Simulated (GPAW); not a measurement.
Here is a GPAW 26.7.0 calculation.

run.py

```python
from ase import Atoms
from ase.calculators.mixing import SumCalculator
from ase.filters import FrechetCellFilter
from ase.io import write
from ase.optimize import BFGS
from dftd4.ase import DFTD4
from gpaw import GPAW, PW, setup_paths

setup_paths.insert(0, '.')

atoms = Atoms(['Ni', 'Al'],
              cell=[[2.881, 0.0, 0.0],
                    [0.0, 2.881, 0.0],
                    [0.0, 0.0, 2.881]],
              scaled_positions=[[0.5, 0.5, 0.5],
                                [0.0, 0.0, 0.0]],
              pbc=True)
atoms.set_initial_magnetic_moments([1.0, 0.0])

calc = GPAW(mode=PW(600),
            xc='PBEsol',
            kpts={'size': (9, 9, 9), 'gamma': True},
            occupations={'name': 'fermi-dirac', 'width': 0.05},
            nbands=20,
            convergence={'density': 1e-05, 'forces': 0.0001},
            maxiter=150,
            txt='gpaw.txt')
atoms.calc = SumCalculator([calc, DFTD4(method='pbesol')])
opt = BFGS(FrechetCellFilter(atoms), trajectory='relax.traj', logfile='-')
done = opt.run(fmax=0.02, steps=60)
calc.write('gs.gpw')
write('result.traj', atoms)
print('Converged:', done)
print('Cell:', atoms.cell.cellpar().round(4))
print('Volume:', round(atoms.get_volume(), 4))
print(atoms.get_scaled_positions().round(5))
```

Potentials or basis: PAW data sets generated in the run's folder for this functional, pw.

Command:

```sh
$ gpaw-setup -f PBEsol Al Ni
$ OMP_NUM_THREADS=1 python run.py
```

Problem. Estimate the space group after relaxing (to 0.05 Å).

Solution. Pm-3m (No. 221).

Problem. Predict the relaxed volume.

Solution. 11.58 Å³/atom.

Problem. Predict the relaxed cell.

Solution. a = 2.850 Å, b = 2.850 Å, c = 2.850 Å, α = 90.00°, β = 90.00°, γ = 90.00°.

Problem. What does it give for the net moment?

Solution. 0.00 μB per cell.

Final structure:
```xyz
2
Lattice="2.8503 0.0000 0.0000 0.0000 2.8503 0.0000 0.0000 0.0000 2.8503" Properties=species:S:1:pos:R:3 pbc="T T T"
Ni    1.4252    1.4252    1.4252
Al    0.0000    0.0000    0.0000
```

Caveat: each step starts from the last one's moments, so a moment once lost doesn't come back; the stock nickel data set gives pressures a few GPa off other programs; the real-space grid changes only in steps as the cell moves; pairwise dispersion overbinds metals, which lowers pressure and volume.

Cost: the PBEsol+D4 cell relaxation behind this (2 atoms in its input) took 89 s of wall time on one thread of Arm Neoverse V1. The host was shared with other jobs, which can slow a run.
